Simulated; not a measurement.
**In2SbAs: computed properties**

The calculation used DFT PBE, scalar-relativistic, plane waves, PAW.

Plane waves to 420 eV, a k mesh through Γ of 12×12×8 on the computed 4-atom cell and Gaussian smearing (0.10 eV); no spin polarisation.

The structure is relaxed at this level of theory with its symmetry kept, and needn't be the ground state of this composition.

Space group P-6m2 (No. 187), hexagonal, a = 5.334 Å, c = 5.929 Å. In on its first site has 3 As at 3.08 Å and 3 Sb at 3.08 Å; around In on its second site lie 2 Sb at 2.96 Å; around Sb lie 5 In at 2.96–3.08 Å and 3 As at 3.08 Å; As has 3 In at 3.08 Å and 3 Sb at 3.08 Å.

```json
{"Volume per atom": "36.52 Å³", "Formation energy from the elements' standard states (uncorrected)": "+0.431 eV/atom", "Kohn–Sham band gap": "none (metal)", "Density of states at the Fermi level": "2.7 states/eV per cell", "Orbital (Löwdin) character within 0.5 eV of the Fermi level": "In 5p 38 %, As 4p 29 %, Sb 5p 18 %, In 5s 8 %", "Bader charge by site (e)": "In (1 in the cell) 0.30, In (1 in the cell) 0.35, Sb (1 in the cell) -0.11, As (1 in the cell) -0.53"}
```

Spin-orbit coupling is left out, which matters for the bands of heavy elements.

Another cell of In2SbAs relaxed alike, in R3m, lies 0.59 eV/atom lower, so this cell isn't the stable form at this level.

The cell was found from a structure generator's guess, not taken from experiment. Löwdin shares on free-atom orbitals overweight diffuse shells.

Wall times with 4 atoms in the input, where recorded: PBE single point, 3.1 min; PBE cell relaxation (2 runs), 5.7 to 8.2 min each. They ran on one thread of Intel Xeon at 2.7 GHz. Launch command: `dft run input.yaml --threads 1 --pin off --max-ram 2560MiB --backend cpu --events-out ev --progress --plain --runs-dir out`. This isn't a like-for-like benchmark. The hosts were shared, so the times are rough. The program was a development build.
